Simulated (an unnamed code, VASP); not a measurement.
# SiS2 in VASP and in the unnamed code

INCAR

```
PREC = Accurate
ENCUT = 520
EDIFF = 1E-8
ISMEAR = -1
SIGMA = 0.02
LREAL = F
LASPH = T
NELM = 100
ALGO = Fast
ISIF = 2
LWAVE = F
LCHARG = F
GGA = PE
LEFG = T
NBANDS = 44
```

File KPOINTS:

```
Automatic mesh
0
Gamma
  5 4 5
```

The input POSCAR:

```
SiS2
1.0
    6.4239786121      0.0000000000      0.0000000000
    0.0000000000      7.9468562100      0.0000000000
   -1.4298059042      0.0000000000      5.7030704257
Si S
4 8
Direct
    0.1165934100      0.3645309400      0.6125687800
    0.8834065900      0.8645309400      0.8874312200
    0.8834065900      0.6354690600      0.3874312200
    0.1165934100      0.1354690600      0.1125687800
    0.2213822600      0.6032223500      0.5143794100
    0.7786177400      0.1032223500      0.9856205900
    0.7786177400      0.3967776500      0.4856205900
    0.2213822600      0.8967776500      0.0143794100
    0.2422652300      0.1464350100      0.4841640800
    0.7577347700      0.6464350100      0.0158359200
    0.7577347700      0.8535649900      0.5158359200
    0.2422652300      0.3535649900      0.9841640800
```

Input for the unnamed code:

```yaml
crystal:
  lattice:
    - [6.4239786121, 0.0, 0.0]
    - [0.0, 7.94685621, 0.0]
    - [-1.4298059042, 0.0, 5.7030704257]
  atoms:
    - { symbol: Si, position: [0.11659341, 0.36453094, 0.61256878] }
    - { symbol: Si, position: [0.88340659, 0.86453094, 0.88743122] }
    - { symbol: Si, position: [0.88340659, 0.63546906, 0.38743122] }
    - { symbol: Si, position: [0.11659341, 0.13546906, 0.11256878] }
    - { symbol: S, position: [0.22138226, 0.60322235, 0.51437941] }
    - { symbol: S, position: [0.77861774, 0.10322235, 0.98562059] }
    - { symbol: S, position: [0.77861774, 0.39677765, 0.48562059] }
    - { symbol: S, position: [0.22138226, 0.89677765, 0.01437941] }
    - { symbol: S, position: [0.24226523, 0.14643501, 0.48416408] }
    - { symbol: S, position: [0.75773477, 0.64643501, 0.01583592] }
    - { symbol: S, position: [0.75773477, 0.85356499, 0.51583592] }
    - { symbol: S, position: [0.24226523, 0.35356499, 0.98416408] }
kpoints:
  mp_grid: { grid: [5, 4, 5] }
scf:
  occupations: { method: fermi_dirac, width: 0.02 }
hamiltonian:
  xc: pbe
  pseudopotentials: { kind: paw, frozen_core: stored }
output:
  forces: true
  stress: true
  populations: true
  efg: { quadrupole_moments_barn: { S: -0.0694 }, contact_densities: true }
```

Alike in both runs: task electric field gradients; functional PBE; k mesh 5 × 4 × 5; occupations fermi-dirac, width 0.02 eV; no spin polarisation.

|  | VASP | unnamed code |
| --- | --- | --- |
| version | VASP 6.6.1 | unnamed code |
| potentials or method | VASP PAW PBE potentials, release 64 (Si, S) | plane-wave PAW, scalar-relativistic |
| plane-wave cutoff (eV) | 520 | 420 |
| valence electrons in the cell | 64 | 64 |

|  | VASP | unnamed code | unnamed code less VASP |
| --- | --- | --- | --- |
| gap on the k mesh at the Fermi level (eV) | 3.28 | 3.26 | -0.021 |
| pressure (GPa) | 1.8 | 2.1 | +0.24 |
| largest component of the traceless stress (GPa) | 0.22 | 0.25 | +0.039 |
| rms of the force components (eV/Å) | 0.123 | 0.143 | +0.0207 |
| Vzz of the field gradient on the site that differs most (V/Å²) | -133.1 | -135.1 | -2.05 |

Atom by atom the forces differ by 0.021 eV/Å (rms over components).

Caveats: an odd mesh through Γ misses points on the zone boundary, where band edges often lie; this functional lacks dispersion, which binds the layers, so the pressure and a relaxed spacing across them are unreliable. A hybrid or GW would open this gap; PBE tends to underestimate it.

Run times:

|  | VASP | unnamed code |
| --- | --- | --- |
| wall time | not given | 19 s |
| run on | 1 core | 1 thread |
| processor | Intel Xeon Platinum 8375C (Ice Lake) | Intel Xeon 6975P-C (Granite Rapids) |
| launch command | `mpirun -np 1 vasp_std > vasp.out` | `dft run input.yaml --threads 1 --pin off --max-ram 2560MiB --backend cpu --events-out ev --progress --plain --runs-dir out` |

Each run was timed once on a host shared with other jobs, which can slow it. A run may also have computed things that aren't shown. The unnamed code was a development build. These times show the scale of the cost.
